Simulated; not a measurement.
**SbAs**

Computed with an electronic-structure code (plane waves, PAW, 420 eV cutoff): PBE, scalar-relativistic, no spin polarisation, Γ-centred 10×10×10 mesh, 0.05 eV Gaussian smearing. The datasets are the program's generated set soft_2.

```xyz
2
Lattice="2.0601 1.1894 3.4098 -2.0601 1.1894 3.4098 0.0000 -2.3788 3.4098" Properties=species:S:1:pos:R:3 pbc="T T T"
Sb    0.0000    0.0000    5.1148
As    0.0000    0.0000    0.0000
```

The chain of runs began from a cell as deposited in COD, expanded in volume. The relaxation kept the space group but changed the cell's proportions, one axis by 5 % at equal volume, so the results may not describe the measured structure. At a tolerance of 0.15 Å the relaxed cell reads as Fm-3m. The database's entry of this formula in the relaxed cell's space group, R-3m, has axes of 4.026 × 4.026 × 10.837 Å and 25.35 Å³/atom (1991), the relaxed one 4.120 × 4.120 × 10.230 Å and 25.07.

The cell above was scaled in volume, and shape and atoms were relaxed at each volume within its symmetry. Energies are counted from the cell above.

The cell is relaxed to zero pressure at this level.

| V (Å³/atom) | ΔE (meV/atom) | P (GPa) |
| --- | --- | --- |
| 24.06 | 9.0 | 3.0 |
| 24.56 | 2.2 | 1.4 |
| 25.07 | 0.0 | 0.0 |
| 25.57 | 2.0 | -1.3 |
| 26.07 | ? | ? |

Task: Fill in the withheld row.

Result: ΔE (meV/atom): 7.7, P (GPa): -2.4.

Task: What do the points give for the equilibrium volume, the bulk modulus and its pressure derivative (third-order Birch–Murnaghan)?

Result: V0 = 25.07 Å³/atom, B0 = 67 GPa, B0′ = 3.9.

B0·V0 = 66.6 GPa × 25.07 Å³ = 10.42 eV/atom sets the scale: near the minimum ΔE ≈ ½ B0 V0 x², with x = V/V0 − 1, and a pressure of 0.7 GPa squeezes the volume by about 1 %. At the ends of the curve: x = −4.0 % predicts 8.4 meV/atom and the run gives 9.0; x = +4.0 % predicts 8.2 meV/atom and the run gives 7.7. The lopsidedness is anharmonic: atoms resist being pushed together more than being pulled apart.

Scalar-relativistic only: spin–orbit splittings of the heavy atoms' levels are missing. The run is a metal.

Wall-clock times with 2 atoms in the input, where recorded: PBE fixed-volume relaxation (4 runs), 5.1 to 7.9 s each; PBE single point, 13 s. They ran on 2 threads of Arm Neoverse V2. Launch command: `dft run input.yaml --threads 2 --pin off --max-ram 2662MiB --backend cpu --events-out ev --progress --plain --runs-dir out`. Each time covers all that its run computed. The hosts were shared, and the program was a development build.
